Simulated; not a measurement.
Strain response of ScRu

Method: DFT PBEsol, scalar-relativistic, plane waves, PAW. (420 eV cutoff, 14×14×14 k-mesh, Gaussian smearing of 0.10 eV, no spin polarisation)

Reference structure (relaxed):

```yaml
crystal:
  lattice:
    - [3.16653, 0.00000, 0.00000]
    - [0.00000, 3.16653, 0.00000]
    - [0.00000, 0.00000, 3.16653]
  atoms:
    - { symbol: Sc, position: [0.50000, 0.50000, 0.50000] }
    - { symbol: Ru, position: [0.00000, 0.00000, 0.00000] }
```

Deformation: uniaxial strain along a, with the lengths of b and c and the atoms relaxed and the angles held, all within the symmetry that the strain leaves. Energies are extrapolated to zero smearing. Stress is positive in compression, on the Cartesian axes of the cell above.

```csv
strain (%),ΔE (meV/atom),a (Å),b (Å),c (Å),σxx (GPa),σyy (GPa),σzz (GPa)
-6.0,41.9,2.977,3.225,3.225,14.47,-0.01,-0.01
-4.0,17.8,3.040,3.204,3.204,9.17,-0.01,-0.01
-2.0,?,3.103,?,?,?,?,?
+0.0,0.0,3.167,3.167,3.167,0.02,0.02,0.02
+2.0,3.8,3.230,3.149,3.149,-3.75,0.00,0.00
+4.0,14.4,3.293,3.131,3.131,-6.99,0.00,0.00
+6.0,?,3.357,?,?,?,?,?
```

(1) Fill in the row at -2.0 %.

(2) Fill in the row at +6.0 %.

Results:

(1) ΔE 4.3 meV/atom; b 3.185 Å; c 3.185 Å; σxx 4.32 GPa; σyy 0.00 GPa; σzz 0.00 GPa.

(2) ΔE 30.7 meV/atom; b 3.114 Å; c 3.114 Å; σxx -9.80 GPa; σyy 0.00 GPa; σzz 0.00 GPa.

Wall-clock times with 2 atoms in the input, where recorded: PBEsol single point, 3.5 s; PBEsol cell relaxation (6 runs), 24 to 27 s each. They ran on one thread (processor not recorded). Each time covers all that its run computed. The program was a development build.
